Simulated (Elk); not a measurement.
IrPt: band structure with LDA

IrPt:

```xyz
2
Lattice="1.3924 0.8039 4.4997 -1.3924 0.8039 4.4997 0.0000 -1.6078 4.4997" Properties=species:S:1:pos:R:3 pbc="T T T"
Pt    0.0000    0.0000    6.7495
Ir    0.0000    0.0000    0.0000
```

The cell comes from a database or a generator and needn't be the stable form of this composition.

| Item | Value |
| --- | --- |
| Program | Elk 11.2.3 (patched build) |
| Task | band structure |
| Functional | LDA |
| Potentials or basis | APW+lo |
| rgkmax | 8 |
| k mesh | 11 × 11 × 11 |
| Occupations | fermi-dirac, width 0.05 eV |
| Spin | no spin polarisation |
| Band path | G-L-B1 |
| tasks | [0, 21] |
| Muffin-tin radii | Ir 2.45, Pt 2.45 bohr |
| gmaxvr | 14 |
| lmaxapw | 10 |
| lmaxo | 10 |
| nrmtscf | 1.5 |
| nempty | 8 |
| epspot | 1e-06 |
| epsengy | 1e-05 |
| maxscl | 120 |
| tforce | yes |

* Band gap along the path: none (metal or under the smearing width)
* Density of states at the Fermi level: 3.55 states/eV per cell

Levels at the corners of the path, in eV from the Fermi level:
```
point  band 28  band 29  band 30  band 31  band 32  band 33
    Γ    -1.44    -1.44    -0.52     0.48     0.48     6.26
    L    -1.64    -0.10     1.04     2.84     3.60     7.17
   B1    -1.74    -0.20     0.31     5.07     5.24     6.21
```

Wall time 2.6 min on 2 threads of Arm Neoverse V2, on a shared host, peak memory 0.2 GiB.

Caveat: spin-orbit coupling is left out, which moves the levels of the heavy elements; some core charge leaks from the spheres.
